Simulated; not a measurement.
**LuN under changes of volume**

One of the cells (13.532 Å³/atom); the others are scaled copies at fixed shape and fractional positions:

```
CELL_PARAMETERS angstrom
0.00000 2.38300 2.38300
2.38300 0.00000 2.38300
2.38300 2.38300 0.00000
ATOMIC_POSITIONS crystal
Lu 0.00000 0.00000 0.00000
N 0.50000 0.50000 0.50000
```

* Program: an electronic-structure code
* Functional: LDA
* Potentials or basis: all-electron LAPW, scalar-relativistic
* Cutoff: 307 eV (chosen from the basis error)
* Basis error allowed: 0.001 eV/atom
* k mesh: 10 × 10 × 10
* Occupations: fermi-dirac, width 0.05 eV
* Spin: no spin polarisation

| volume (Å³/atom) | energy over the lowest point (meV/atom) | pressure (GPa) |
| --- | --- | --- |
| 12.720 | 0.00 | -1.6 |
| 12.991 | 5.96 | -5.4 |
| 13.262 | ? | ? |
| 13.532 | 35.79 | -12.0 |
| 13.803 | 58.49 | -14.8 |
| 14.074 | 85.67 | -17.3 |
| 14.344 | 116.84 | -19.6 |

Task: What does the run at 13.262 Å³/atom give?

Result: Energy over the lowest point 18.09 meV/atom; pressure -8.9 GPa.

Worked out: A Birch-Murnaghan fit of order 3 (a polynomial in V^(-2/3)) to the other rows has its minimum at 12.62 Å³/atom, just outside them, with B0 = V·E''(V) = 197 GPa and B' = 4.0. It gives 18.13 meV/atom at 13.262 Å³/atom, against the run's 18.09, and -dE/dV = -8.9 GPa, against -8.9.

Energies are extrapolated to zero smearing.

Cost: 7 timed runs behind this (LDA single point; inputs of 2 atoms) took 8.5 to 11 s of wall time each (median 9.6 s), on one thread of AMD EPYC 7R13 (Zen 3). Launch command: `dft run input.yaml --threads 1 --pin off --max-ram 3072MiB --backend cpu --events-out ev --progress --plain --runs-dir out`. The hosts were shared, so the times are rough. The program was a development build.
